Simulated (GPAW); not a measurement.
Crystal: TiSe2.

```
Se Ti
1.0
     3.53600    0.00000    0.00000
    -1.76800    3.06227    0.00000
     0.00000    0.00000    6.00400
Se Ti
2 1
Direct
  0.66667 0.33333 0.74480
  0.33333 0.66667 0.25520
  0.00000 0.00000 0.00000
```

| Property | Result |
| --- | --- |
| Program | GPAW 26.7.0 |
| Task | relaxation of cell and atoms |
| Functional | PBEsol |
| Potentials or basis | PAW data sets generated in the run's folder for this functional |
| Cutoff | 600 eV |
| Basis | pw |
| k mesh | 6 × 6 × 3 |
| Occupations | fermi-dirac, width 0.05 eV |
| Spin | no spin polarisation |

At the start: pressure -2.3 GPa; volume 21.67 Å³/atom.

Task: How do energy, volume and symmetry change on relaxing?

Result: Over 11 steps the energy falls by 6.0 meV/atom and the volume is 20.64 Å³/atom (-4.8 %); space group P-3m1 (No. 164, to 0.05 Å).

Step by step:
```tsv
step	energy change (eV)	largest force (eV/Å)	pressure (GPa)	volume (Å³)
1	0.0000	0.0402	-2.30	65.01
2	-0.0041	0.0035	-1.92	64.72
3	-0.0134	0.2126	0.16	63.15
4	-0.0147	0.1933	0.21	63.00
5	-0.0180	0.0226	-0.01	62.49
6	-0.0181	0.0157	-0.08	62.53
7	-0.0184	0.0031	-0.19	62.56
8	-0.0185	0.0104	-0.29	62.53
9	-0.0186	0.0231	-0.34	62.36
10	-0.0184	0.0207	-0.23	62.09
11	-0.0181	0.0075	-0.07	61.92
```

Final structure:
```
Se Ti
1.0
     3.47388    0.00000    0.00000
    -1.73694    3.00847    0.00000
     0.00000    0.00000    5.92492
Se Ti
2 1
Direct
  0.66667 0.33333 0.73860
  0.33333 0.66667 0.26140
  0.00000 0.00000 0.00000
```

Caveat: the real-space grid changes only in steps as the cell moves; this functional lacks dispersion, which binds the layers, so the pressure and a relaxed spacing across them are unreliable.

The PBEsol cell relaxation behind this (3 atoms in its input) took 2.8 min (wall time) on one thread of Arm Neoverse V1. The host was shared, so the time is rough.
